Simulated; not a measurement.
Geometry optimisation: input, command and trajectory.

```yaml
crystal:
  lattice:
    - [6.9207, 0.0, 0.0]
    - [0.0, 6.7945, 0.0]
    - [-3.23967, 0.0, 6.16151]
  atoms:
    - { symbol: Bi, position: [0.354, 0.359, 0.168] }
    - { symbol: Bi, position: [0.646, 0.859, 0.332] }
    - { symbol: Bi, position: [0.646, 0.641, 0.832] }
    - { symbol: Bi, position: [0.354, 0.141, 0.668] }
    - { symbol: Bi, position: [0.162, 0.638, 0.368] }
    - { symbol: Bi, position: [0.838, 0.138, 0.132] }
    - { symbol: Bi, position: [0.838, 0.362, 0.632] }
    - { symbol: Bi, position: [0.162, 0.862, 0.868] }
    - { symbol: Rh, position: [0.27, 0.0, 0.28] }
    - { symbol: Rh, position: [0.73, 0.5, 0.22] }
    - { symbol: Rh, position: [0.73, 0.0, 0.72] }
    - { symbol: Rh, position: [0.27, 0.5, 0.78] }
basis:
  ecutwfc: 420
kpoints:
  mp_grid: { grid: [4, 4, 4] }
hamiltonian:
  xc: pbe
scf:
  occupations: { method: gaussian, width: 0.1 }
  lower_state_search: "off"
output:
  forces: true
  stress: true
  eigenvalues: true
relax:
  adjacent_minimum: "off"
  f_tol: 0.04
  max_steps: 70
  cell: { stress_tol: 0.4 }
```

```bash
dft run input.yaml --threads 4 --pin off --max-ram 10240MiB --backend cpu --events-out ev --progress --plain --runs-dir out
```

Method: DFT PBE, scalar-relativistic, plane waves, PAW.

Of 6 frames 6 are shown, positions in Å and forces in eV/Å; the SCF threshold varies from step to step. Steps run on the plane waves of an earlier cell, with a Pulay correction in the pressure. The basis is chosen afresh for the last frame, the zero of the energies, and at times for earlier ones too; energy and pressure step there, also at an unchanged geometry.

```xyz
12
Lattice="6.9207 0.0000 0.0000 0.0000 6.7945 0.0000 -3.2397 0.0000 6.1615" Properties=species:S:1:pos:R:3:forces:R:3 pbc="T T T" step=1 free_energy_over_end_meV_per_atom=38.82 pressure_GPa=5.33
Bi    1.9057    2.4392    1.0351   -0.6106   -0.4286   -0.1055
Bi    3.3952    5.8365    2.0456    0.6106   -0.4286    0.1055
Bi    1.7754    4.3553    5.1264    0.6106    0.4286    0.1055
Bi    0.2858    0.9580    4.1159   -0.6106    0.4286   -0.1055
Bi   -0.0710    4.3349    2.2674   -0.7162    0.0814   -0.1519
Bi    5.3719    0.9376    0.8133    0.7162    0.0814    0.1519
Bi    3.7521    2.4596    3.8941    0.7162   -0.0814    0.1519
Bi   -1.6909    5.8569    5.3482   -0.7162   -0.0814   -0.1519
Rh    0.9615    0.0000    1.7252   -0.4175    0.1114   -0.1287
Rh    4.3394    3.3973    1.3555    0.4175    0.1114    0.1287
Rh    2.7195    0.0000    4.4363    0.4175   -0.1114    0.1287
Rh   -0.6584    3.3973    4.8060   -0.4175   -0.1114   -0.1287
12
Lattice="7.1368 0.0000 -0.0116 0.0000 7.0488 0.0000 -3.3512 0.0000 6.3922" Properties=species:S:1:pos:R:3:forces:R:3 pbc="T T T" step=2 free_energy_over_end_meV_per_atom=37.63 pressure_GPa=-3.85
Bi    1.8700    2.4660    1.0139    0.3689    0.3044    0.2163
Bi    3.5912    5.9904    2.1706   -0.3689    0.3044   -0.2163
Bi    1.9157    4.5828    5.3667   -0.3689   -0.3044   -0.2163
Bi    0.1944    1.0584    4.2100    0.3689   -0.3044    0.2163
Bi   -0.2756    4.5427    2.3288    0.4796   -0.1766    0.2200
Bi    5.7369    1.0183    0.8557   -0.4796   -0.1766   -0.2200
Bi    4.0613    2.5061    4.0518   -0.4796    0.1766   -0.2200
Bi   -1.9512    6.0305    5.5250    0.4796    0.1766    0.2200
Rh    0.9876   -0.0470    1.7953    0.2063    0.0920    0.0859
Rh    4.4737    3.4774    1.3892   -0.2063    0.0920   -0.0859
Rh    2.7981    0.0470    4.5853   -0.2063   -0.0920   -0.0859
Rh   -0.6880    3.5714    4.9914    0.2063   -0.0920    0.0859
12
Lattice="7.0599 0.0000 0.0187 0.0000 6.9299 0.0000 -3.2882 0.0000 6.2828" Properties=species:S:1:pos:R:3:forces:R:3 pbc="T T T" step=3 free_energy_over_end_meV_per_atom=2.30 pressure_GPa=-0.89
Bi    1.8946    2.4599    1.0592    0.0264    0.0705    0.0564
Bi    3.5213    5.9248    2.1009   -0.0264    0.0705   -0.0564
Bi    1.8772    4.4700    5.2423   -0.0264   -0.0705   -0.0564
Bi    0.2505    1.0050    4.2006    0.0264   -0.0705    0.0564
Bi   -0.1899    4.4452    2.3181    0.0357   -0.0628    0.0223
Bi    5.6057    0.9802    0.8421   -0.0357   -0.0628   -0.0223
Bi    3.9617    2.4847    3.9835   -0.0357    0.0628   -0.0223
Bi   -1.8340    5.9496    5.4595    0.0357    0.0628    0.0223
Rh    0.9763   -0.0202    1.7824    0.0614    0.0502    0.0560
Rh    4.4395    3.4447    1.3778   -0.0614    0.0502   -0.0560
Rh    2.7955    0.0202    4.5192   -0.0614   -0.0502   -0.0560
Rh   -0.6678    3.4852    4.9238    0.0614   -0.0502    0.0560
12
Lattice="7.0128 0.0000 0.0363 0.0000 6.9267 0.0000 -3.2505 0.0000 6.2616" Properties=species:S:1:pos:R:3:forces:R:3 pbc="T T T" step=4 free_energy_over_end_meV_per_atom=0.48 pressure_GPa=-0.19
Bi    1.8713    2.4748    1.1070    0.0311    0.0590   -0.0185
Bi    3.5162    5.9381    2.0600   -0.0311    0.0590    0.0185
Bi    1.8909    4.4519    5.1908   -0.0311   -0.0590    0.0185
Bi    0.2461    0.9885    4.2379    0.0311   -0.0590   -0.0185
Bi   -0.1988    4.4549    2.3416    0.0135   -0.0302    0.0035
Bi    5.5863    0.9916    0.8255   -0.0135   -0.0302   -0.0035
Bi    3.9611    2.4718    3.9563   -0.0135    0.0302   -0.0035
Bi   -1.8240    5.9351    5.4724    0.0135    0.0302    0.0035
Rh    0.9729   -0.0042    1.8150    0.0210   -0.0336    0.0106
Rh    4.4146    3.4591    1.3520   -0.0210   -0.0336   -0.0106
Rh    2.7894    0.0042    4.4828   -0.0210    0.0336   -0.0106
Rh   -0.6524    3.4675    4.9459    0.0210    0.0336    0.0106
12
Lattice="7.0274 0.0000 0.0320 0.0000 6.8840 0.0000 -3.2611 0.0000 6.2824" Properties=species:S:1:pos:R:3:forces:R:3 pbc="T T T" step=5 free_energy_over_end_meV_per_atom=0.41 pressure_GPa=0.01
Bi    1.8794    2.4695    1.0985   -0.0074   -0.0170    0.0102
Bi    3.5174    5.9115    2.0748    0.0074   -0.0170   -0.0102
Bi    1.8869    4.4145    5.2160    0.0074    0.0170   -0.0102
Bi    0.2489    0.9725    4.2397   -0.0074    0.0170    0.0102
Bi   -0.2008    4.4142    2.3502    0.0040    0.0165    0.0018
Bi    5.5976    0.9722    0.8231   -0.0040    0.0165   -0.0018
Bi    3.9671    2.4698    3.9643   -0.0040   -0.0165   -0.0018
Bi   -1.8313    5.9118    5.4914    0.0040   -0.0165    0.0018
Rh    0.9773   -0.0089    1.8177   -0.0090    0.0053   -0.0032
Rh    4.4196    3.4331    1.3555    0.0090    0.0053    0.0032
Rh    2.7890    0.0089    4.4967    0.0090   -0.0053    0.0032
Rh   -0.6533    3.4509    4.9590   -0.0090   -0.0053   -0.0032
12
Lattice="7.0274 0.0000 0.0320 0.0000 6.8840 0.0000 -3.2611 0.0000 6.2824" Properties=species:S:1:pos:R:3:forces:R:3 pbc="T T T" step=6 free_energy_over_end_meV_per_atom=0.00 pressure_GPa=0.00
Bi    1.8794    2.4695    1.0985   -0.0072   -0.0170    0.0100
Bi    3.5174    5.9115    2.0748    0.0072   -0.0170   -0.0100
Bi    1.8869    4.4145    5.2160    0.0072    0.0170   -0.0100
Bi    0.2489    0.9725    4.2397   -0.0072    0.0170    0.0100
Bi   -0.2008    4.4142    2.3502    0.0038    0.0164    0.0019
Bi    5.5976    0.9722    0.8231   -0.0038    0.0164   -0.0019
Bi    3.9671    2.4698    3.9643   -0.0038   -0.0164   -0.0019
Bi   -1.8313    5.9118    5.4914    0.0038   -0.0164    0.0019
Rh    0.9773   -0.0089    1.8177   -0.0090    0.0054   -0.0033
Rh    4.4196    3.4331    1.3555    0.0090    0.0054    0.0033
Rh    2.7890    0.0089    4.4967    0.0090   -0.0054    0.0033
Rh   -0.6533    3.4509    4.9590   -0.0090   -0.0054   -0.0033
```

It took 50 s on 4 threads of Intel(R) Xeon(R) 6975P-C (Granite Rapids) (shared host), peak memory 1.5 GiB.

The k mesh is coarse. Spin–orbit coupling is left out, which can shift energies with elements as heavy as these.